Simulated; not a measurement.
The system is FeP.

```
Fe P
1.0
     5.18700    0.00000    0.00000
     0.00000    3.09300    0.00000
     0.00000    0.00000    5.79300
Fe P
4 4
Direct
  0.49500 0.75000 0.30000
  0.50500 0.25000 0.70000
  0.00500 0.25000 0.80000
  0.99500 0.75000 0.20000
  0.31000 0.75000 0.93000
  0.69000 0.25000 0.07000
  0.19000 0.25000 0.43000
  0.81000 0.75000 0.57000
```

Base run:

```yaml
Program: an electronic-structure code
Functional: PBE
Potentials_or_basis: built-in PAW
Cutoff: "420 eV (not typed: the program's choice for these potentials)"
k_mesh: 5 × 7 × 4
Occupations: fermi-dirac, width 0.05 eV
Spin: collinear spin, ferromagnetic start
Starting_moments: "[6.0, 6.0, 6.0, 6.0, 0.0, 0.0, 0.0, 0.0] μB"
Fixed_moment: 24 μB
```

Its results: pressure 105.1 GPa; site moments Fe +3.88; P +0.87 μB; largest force 1.297 eV/Å.

**Question.** The run is repeated on the same cell with these changes: fixed moment from 24 μB to 12 μB; moments at the start from [6.0, 6.0, 6.0, 6.0, 0.0, 0.0, 0.0, 0.0] to [3.0, 3.0, 3.0, 3.0, 0.0, 0.0, 0.0, 0.0]. What comes out?

**Answer.** Pressure 32.4 GPa; site moments Fe +2.62; P +0.16 μB; largest force 0.831 eV/Å.

Caveats: the pressure on the cell as given is tens of GPa; the total moment is fixed, so each spin has its own Fermi level; only a ferromagnetic start was run, and an antiferromagnetic order may lie lower in energy; the thresholds are loose for stress; forces of over 1 eV/Å show positions far from the minimum, so gaps and moduli don't describe the material at rest (some runs).

Run times: of two timed runs behind this (PBE single point; inputs of 8 atoms), the shorter took 6.9 s of wall time and the longer 11 s, on 4 threads of Arm Neoverse V2. Launch command: `dft run input.yaml --threads 4 --pin off --max-ram 11264MiB --backend cpu --events-out ev --progress --plain --runs-dir out`. The hosts were shared with other jobs. The program was a development build.
